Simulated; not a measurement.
The system is CsI.

```
CELL_PARAMETERS angstrom
0.00000 3.90508 3.90508
3.90508 0.00000 3.90508
3.90508 3.90508 0.00000
ATOMIC_POSITIONS crystal
Cs 0.00000 0.00000 0.00000
I 0.50000 0.50000 0.50000
```

The cell comes from a database or a generator and needn't be the stable form of this composition.

```yaml
Program: an electronic-structure code
Task: single point
Functional: PBE
Potentials_or_basis: built-in PAW
Cutoff: "420 eV (not typed: the program's choice for these potentials)"
k_mesh: 6 × 6 × 6
Occupations: fermi-dirac, width 0.05 eV
Spin: no spin polarisation
```

On this cell: pressure 0.1 GPa; largest force zero by symmetry; band gap on the k mesh 3.91 eV, direct.

The same run follows on a disturbed copy (atoms moved at random, drawn with an rms of 0.05 Å):

```
CELL_PARAMETERS angstrom
0.00000 3.90508 3.90508
3.90508 0.00000 3.90508
3.90508 3.90508 0.00000
ATOMIC_POSITIONS crystal
Cs 0.00110 0.00043 0.98886
I 0.51147 0.49353 0.49379
```

Problem. What changes?

Solution. The energy moves by +0.7 meV/atom; pressure 0.2 GPa; largest force 0.047 eV/Å; band gap on the k mesh 3.91 eV, direct.

Forces on the atoms (eV/Å):
```
Cs  -0.006  0.046  0.010
I    0.006 -0.046 -0.010
```

Caveats: spin-orbit coupling is left out, which moves the levels of the heavy elements.

Timing: of two timed runs behind this (PBE single point; inputs of 2 atoms), the shorter took 1.7 s of wall time and the longer 13 s, on one thread of Intel Xeon at 2.3 GHz. Launch command: `dft run input.yaml --threads 1 --pin off --max-ram 3584MiB --backend cpu --events-out ev --progress --plain --runs-dir out`. The hosts were shared, so the times are rough. The program was a development build.
